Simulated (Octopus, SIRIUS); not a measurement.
## One calculation of LiO, 3 ways

```
O Li
1.0
     2.67161    0.00000    0.00000
     0.00000    2.67161    0.00000
     0.00000    0.00000    2.13188
O Li
1 1
Direct
  0.50000 0.50000 0.50000
  0.00000 0.00000 0.00000
```

The cell comes from a database or a generator and needn't be the stable form of this composition.

Alike in all runs: task single point; functional PBEsol; k mesh 10 × 10 × 12; occupations fermi-dirac, width 0.05 eV; no spin polarisation; no spin-orbit coupling.

```
                                        program and potentials  plane-wave cutoff (eV)  notes  band gap (eV)
SIRIUS, PseudoDojo 0.4.1 PBEsol standard (scalar relativistic)                    1152      -         no gap
                 SIRIUS, all-electron FP-LAPW, apw+lo standard                       -      -         no gap
           Octopus, pseudodojo_pbesol (PseudoDojo 0.4, PBEsol)                       -      -         no gap
```

None finds a gap.

Differences between rows come from potentials, basis sets and numerical settings, since the functional is the same but for its coding. Runs on potential files found faulty are left out.

Wall-clock times with 2 atoms in the input: PBEsol single point in Octopus, 4.1 min, on one thread of Arm Neoverse V1 or Arm Neoverse V2. The times give a sense of scale. The hosts were shared with other jobs, which can slow a run.
